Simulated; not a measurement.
Input and command of a calculation (plane waves; scalar-relativistic PAW potentials unless the input names others):

```yaml
crystal:
  lattice:
    - [5.3456363306, 0.0, 0.012260679]
    - [0.0, 3.7183530343, 0.0]
    - [-1.1933984729, 0.0, 9.2634918107]
  atoms:
    - { symbol: Zr, position: [0.2851236964, 0.25, 0.6609618571] }
    - { symbol: Zr, position: [0.7148763036, 0.75, 0.3390381429] }
    - { symbol: Se, position: [0.7630483682, 0.25, 0.5561808958] }
    - { symbol: Se, position: [0.2369516318, 0.75, 0.4438191042] }
    - { symbol: Se, position: [0.4470737971, 0.25, 0.1705438123] }
    - { symbol: Se, position: [0.5529262029, 0.75, 0.8294561877] }
    - { symbol: Se, position: [0.89289182, 0.25, 0.1601242694] }
    - { symbol: Se, position: [0.10710818, 0.75, 0.8398757306] }
basis:
  ecutwfc: 420
kpoints:
  mp_grid: { grid: [8, 10, 4] }
hamiltonian:
  xc: pbe
  dispersion: d3bj
scf:
  occupations: { method: gaussian, width: 0.1 }
  n_extra_bands: 4
output:
  forces: true
  eigenvalues: true
  stress: true
```

```bash
dft run input.yaml --threads 2 --pin off --max-ram 5120MiB --backend cpu --events-out ev --progress --plain --runs-dir out
```

Abridged log:
```
scf.n_extra_bands = 4 over 60 filled bands (N_el = 120.0): the run solves 64 bands
Pseudopotentials: kind: paw
Pseudopotential: Zr, paw, valence charge 12, recommended cutoff 420 eV (normal)
Pseudopotential: Se, paw, valence charge 16, recommended cutoff 420 eV (normal)
Functional definition: PBE
Crystal: 8 atoms, lattice volume = 184.184 Å³
Basis set: ecut = 420 eV, 3577 PW (Γ), exchange–correlation on 72×50×128 points (8 copies of the dense FFT grid, shifted against one another)
Bands: 64, of which v1, the nominal top of the filled ones, is band 60 counted from 1 (59 counted from 0)
Symmetry: 4 space group operations
Space group: P21/m (ITA 11), of the structure as read, at distance tolerance 5.7e-5 Å
k-points: 108 of 320
Initial density: superposition of atomic densities (neutral atoms: chi_scale 0, normalization atom), corrected by the library's trained network
Initial wavefunctions: pseudopotential atomic-orbital guess
Functional: x = pbe(κ = 0.804, μ = 0.21951497), c = pbe(β = 0.06672455)
SCF iter   1: F=—  HF=-41193.871987 eV  |F-HF|=—  |Δ(HF+E_count)|=         —  Δρ=4.33e-3  dr2=9.16e-2  ethr=1.77e-3  ⟨swp⟩=5.1  Hψ=25140  notcnv=0
SCF iter   2: F=—  HF=-41193.932118 eV  |F-HF|=—  |Δ(HF+E_count)|=   6.01e-2  Δρ=6.35e-3  dr2=4.45e-1  ethr=7.63e-5  ⟨swp⟩=2.0  Hψ=11988  notcnv=0
SCF iter   3: F=—  HF=-41193.873228 eV  |F-HF|=—  |Δ(HF+E_count)|=   5.89e-2  Δρ=1.89e-3  dr2=2.44e-2  ethr=7.63e-5  ⟨swp⟩=2.2  Hψ=10628  notcnv=0
SCF iter   4: F=—  HF=-41193.869003 eV  |F-HF|=—  |Δ(HF+E_count)|=   4.22e-3  Δρ=3.69e-4  dr2=6.34e-4  ethr=2.03e-5  ⟨swp⟩=2.0  Hψ=8958  notcnv=0
SCF iter   5: F=—  HF=-41193.868909 eV  |F-HF|=—  |Δ(HF+E_count)|=   9.49e-5  Δρ=7.57e-5  dr2=7.22e-6  ethr=5.28e-7  ⟨swp⟩=2.0  Hψ=10062  notcnv=0
SCF iter   6: F=—  HF=-41193.868889 eV  |F-HF|=—  |Δ(HF+E_count)|=   1.94e-5  Δρ=2.24e-5  dr2=7.97e-7  ethr=6.02e-9  ⟨swp⟩=2.0  Hψ=13351  notcnv=0
SCF iter   7: F=-41193.868890 eV  HF=-41193.868890 eV  |F-HF|=6.62e-8  |Δ(HF+E_count)|=   6.99e-7  Δρ=7.13e-6  dr2=7.15e-8  ethr=8.33e-11  ⟨swp⟩=5.2  Hψ=30455  notcnv=0
SCF 1 converged in 7 iterations: F = -41193.868890 eV  dr2 = 7.15e-8
SCF converged after 7 iterations
Free energy (F): -41193.868890 eV
Harris-Foulkes:  -41193.868890 eV  (|F-HF|=6.62e-8)
Internal energy: -41193.863007 eV  (E = F + TS)
E sigma→0 (E₀):  -41193.865948 eV
Entropy (-TS):   -0.005883 eV (-0.735 meV/atom)
Fermi energy:    10.129609 eV
  E_disp       = -3.336000  (pairwise vdW)
--- Forces (eV/Å), atoms counted from 1 ---
  atom   1  Zr     0.00253803     0.00000000     0.00097054
  atom   2  Zr    -0.00253803     0.00000000    -0.00097054
  atom   3  Se    -0.00076928     0.00000000    -0.00156019
  atom   4  Se     0.00076928     0.00000000     0.00156019
  atom   5  Se     0.00340010     0.00000000    -0.00114462
  atom   6  Se    -0.00340010     0.00000000     0.00114462
  atom   7  Se     0.00055721     0.00000000     0.00226061
  atom   8  Se    -0.00055721     0.00000000    -0.00226061
--- Stress (GPa, compression-positive) ---
        0.000679       0.000000       0.002828
        0.000000       0.010877       0.000000
        0.002828       0.000000      -0.007083
  P = ⅓ Tr σ = 0.0015 GPa (0.015 kbar)
```

Apart from outputs and the relaxation, which only the reference makes, the input differs from a reference run on usual settings in scf.n_extra_bands: not typed → 4. The reference, at the same geometry, ended its own course with pressure 0.00 GPa, largest force 0.004 eV/Å, no gap on the mesh. This run converged in 7 SCF iterations with an energy at zero smearing within 0.01 meV/atom of the reference's, pressure 0.00 GPa, largest force 0.004 eV/Å, no gap on the mesh.

The run took 34 s on 2 threads of Arm Neoverse V1 (shared host), peak memory 1.1 GiB.